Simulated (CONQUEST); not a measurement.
Runs of CONQUEST 1.3 on ScAs. Symmetry: Fm-3m, No. 225, cubic system. Conventional cell: a = 5.464 Å, b = 5.464 Å, c = 5.464 Å, α = 90.00°, β = 90.00°, γ = 90.00°. Around As (site symmetry m-3m) lie 6 Sc at 2.73 Å. Sc (site symmetry m-3m) is surrounded by 6 As at 2.73 Å. 

| potentials or basis | cell | gap on the mesh (eV) | pressure (GPa) | largest force (eV/Å) |
| --- | --- | --- | --- | --- |
| PseudoDojo NC PBE, DZP, grid cutoff 150 Ha | as given | none | (a) | - |
| PseudoDojo NC PBE, DZ, grid cutoff 150 Ha | atoms moved at random, drawn with an rms of 0.05 Å | none | 1.0 | 0.52 |
| PseudoDojo NC PBE, SZP, grid cutoff 150 Ha | as given | none | 1.9 | - |
| PseudoDojo NC PBE, SZP, grid cutoff 150 Ha | atoms moved at random, drawn with an rms of 0.05 Å | none | 2.3 | 0.59 |
| PseudoDojo NC PBE, SZ, grid cutoff 150 Ha | as given | none | 0.5 | - |

Alike in all rows: task single point; level PBE; no spin polarisation; k mesh 7 × 7 × 5; smearing fermi-dirac 0.05 eV.

Problem. Estimate the missing entries.

Solution. (a) 1.5.

Caveats: the basis of atomic orbitals isn't converged, which shifts pressures, moduli and gaps; the atomic basis is small (some runs); the run breaks the cell's symmetry a little (some runs); the box holds several primitive cells, so bands are folded and the points are those of the box's own zone (some runs).

A k mesh can miss the band edges, and the runs leave out spin-orbit coupling on As.

A gap of «none» marks a metal or a gap under the smearing width.

Timing: 5 timed runs behind this (PBE single point) took 34 to 95 s of wall time each (median 62 s), on one thread of Intel Xeon Platinum 8488C (Sapphire Rapids). Launch command: `OMP_NUM_THREADS=1 Conquest`. The hosts were shared with other jobs.
